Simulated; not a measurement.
Crystal: SiC (Moissanite 3C).

```xyz
2
Lattice="0.0000 2.1790 2.1790 2.1790 0.0000 2.1790 2.1790 2.1790 0.0000" Properties=species:S:1:pos:R:3 pbc="T T T"
Si    0.0000    0.0000    0.0000
C     3.2685    3.2685    3.2685
```

```yaml
Program: an electronic-structure code
Task: relaxation of cell and atoms
Functional: RPBE
Potentials_or_basis: built-in PAW
Cutoff: "420 eV (not typed: the program's choice for these potentials)"
k_mesh: 10 × 10 × 10
Occupations: fermi-dirac, width 0.05 eV
Spin: no spin polarisation
```

At the start: volume 10.35 Å³/atom.

**Question.** How do energy, volume and symmetry change on relaxing?

**Answer.** It ends after 7 steps and the volume is 10.66 Å³/atom (+3.0 %); space group F-43m (No. 216, to 0.05 Å).

The path:
| step | energy change (eV) | largest force (eV/Å) | volume (Å³) |
| --- | --- | --- | --- |
| 1 | 0.0000 | 0.0000 | 20.69 |
| 2 | -0.0091 | 0.0000 | 21.02 |
| 3 | -0.0115 | 0.0000 | 21.30 |
| 4 | -0.0115 | 0.0000 | 21.31 |
| 5 | -0.0125 | 0.0000 | 21.31 |
| 6 | -0.0125 | 0.0000 | 21.32 |
| 7 | -0.0125 | 0.0000 | 21.32 |

Final structure:
```
Si C
1.0
     0.00000    2.20089    2.20089
     2.20089    0.00000    2.20089
     2.20089    2.20089    0.00000
Si C
1 1
Direct
  0.00000 0.00000 0.00000
  0.75000 0.75000 0.75000
```

Caveat: the plane-wave basis is chosen anew once the cell has moved, so the energies of steps on either side of that aren't comparable; the PAW data sets come from PBE, with cores solved anew for the run's functional, which leaves a small shift of forces and pressure.

Timing: the RPBE cell relaxation behind this (2 atoms in its input) took 5.8 s (wall time) on 2 threads of Arm Neoverse V1, with a peak memory of 0.28 GiB. Launch command: `dft run input.yaml --threads 2 --pin off --max-ram 5632MiB --backend cpu --events-out ev --progress --plain --runs-dir out`. The host was shared, so the time is rough. The program was a development build.
